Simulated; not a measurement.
# Pb2O (Pn-3m): a single-point run

The task is a single-point run on Pb2O (Pn-3m). The structure is shown as the input types it.

Program: an electronic-structure code. Level of theory: DFT PBE, scalar-relativistic, plane waves, PAW. These are calculated values, not measurements.

**1. The system as given**

Symmetry: Pn-3m, No. 224, cubic system. The conventional cell has a = 5.380 Å, b = 5.380 Å, c = 5.380 Å, α = 90.00°, β = 90.00°, γ = 90.00°. Pb (site symmetry -3m) is surrounded by 2 O at 2.33 Å. O (site symmetry -43m) is surrounded by 4 Pb at 2.33 Å.

Structure file:

```xyz
6
Lattice="5.3800 0.0000 0.0000 0.0000 5.3800 0.0000 0.0000 0.0000 5.3800" Properties=species:S:1:pos:R:3 pbc="T T T"
Pb    1.3450    1.3450    1.3450
Pb    4.0350    4.0350    1.3450
Pb    1.3450    4.0350    4.0350
Pb    4.0350    1.3450    4.0350
O     0.0000    0.0000    0.0000
O     2.6900    2.6900    2.6900
```

**2. Running it**

File input.yaml:

```yaml
crystal:
  lattice:
    - [5.3800003225, 0.0, 0.0]
    - [0.0, 5.3800003225, 0.0]
    - [0.0, 0.0, 5.3800003225]
  atoms:
    - { symbol: Pb, position: [0.25, 0.25, 0.25] }
    - { symbol: Pb, position: [0.75, 0.75, 0.25] }
    - { symbol: Pb, position: [0.25, 0.75, 0.75] }
    - { symbol: Pb, position: [0.75, 0.25, 0.75] }
    - { symbol: O, position: [0.0, 0.0, 0.0] }
    - { symbol: O, position: [0.5, 0.5, 0.5] }
basis:
  ecutwfc: 420
  ecutrho_ratio: 4
kpoints:
  mp_grid: { grid: [4, 4, 4] }
hamiltonian:
  xc: pbe
scf:
  occupations: { method: fermi_dirac, width: 5.0 }
  max_iter: 80
output:
  forces: true
  stress: true
```

Run with:

```console
$ dft run input.yaml --threads 4 --pin off --max-ram 8192MiB --backend cpu --events-out ev --progress --plain --runs-dir out
```

What happens when this is run?

This run ends as converged. It gives a pressure of 56 GPa, which is large; a structure far from rest gives such values too, whatever the setting.

The suspect setting: scf.occupations.method is fermi_dirac; scf.occupations.width is 5.0. The width is far wider than usual, so occupations near the Fermi level are blurred and the entropy term grows. A Fermi-Dirac width of 5 eV is an electron temperature of 58000 K.

Run again and compare: set scf.occupations.method to gaussian and scf.occupations.width to 0.05.

Of two timed runs behind this (inputs of 6 atoms), the shorter took 2.1 s of wall time and the longer 15 s, on 4 threads of Arm Neoverse N1. Of these: PBE single point, 2.1 s. The hosts were shared, so the times are rough. The program was a development build.
